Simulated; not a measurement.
A plane-wave DFT run (scalar-relativistic PAW potentials unless the input names others): input and command.

```yaml
crystal:
  lattice:
    - [2.8035209506, 2.8035209506, 0.0]
    - [-2.8035209506, 2.8035209506, 0.0]
    - [0.0, 0.0, 5.4625175933]
  atoms:
    - { symbol: Ba, position: [0.0, 0.0, 0.0] }
    - { symbol: Ba, position: [0.5, 0.5, 0.5] }
    - { symbol: O, position: [0.5, 0.5, 0.0] }
    - { symbol: O, position: [0.0, 0.0, 0.5] }
basis:
  ecutwfc: 420
kpoints:
  mp_grid: { grid: [8, 8, 6] }
hamiltonian:
  xc: pbe
scf:
  occupations: { method: gaussian, width: 0.02 }
  mixing: { algorithm: anderson, beta: 1.5, ndim: 1, preconditioner: none }
  max_iter: 100
output:
  forces: true
  eigenvalues: true
  stress: true
```

```bash
dft run input.yaml --threads 1 --pin off --max-ram 1331MiB --backend cpu --events-out ev --progress --plain --runs-dir out
```

Problem. What is wrong with this input?

Solution. The program refuses it, because of mixing far too strong (scf.mixing: not typed → {"algorithm": "anderson", "beta": 1.5, "ndim": 1, "preconditioner": "none"}). Without that key it is accepted.

Abridged log:
```
Error: invalid value for `scf.mixing.beta`: must be finite and in (0, 1]; got 1.5
```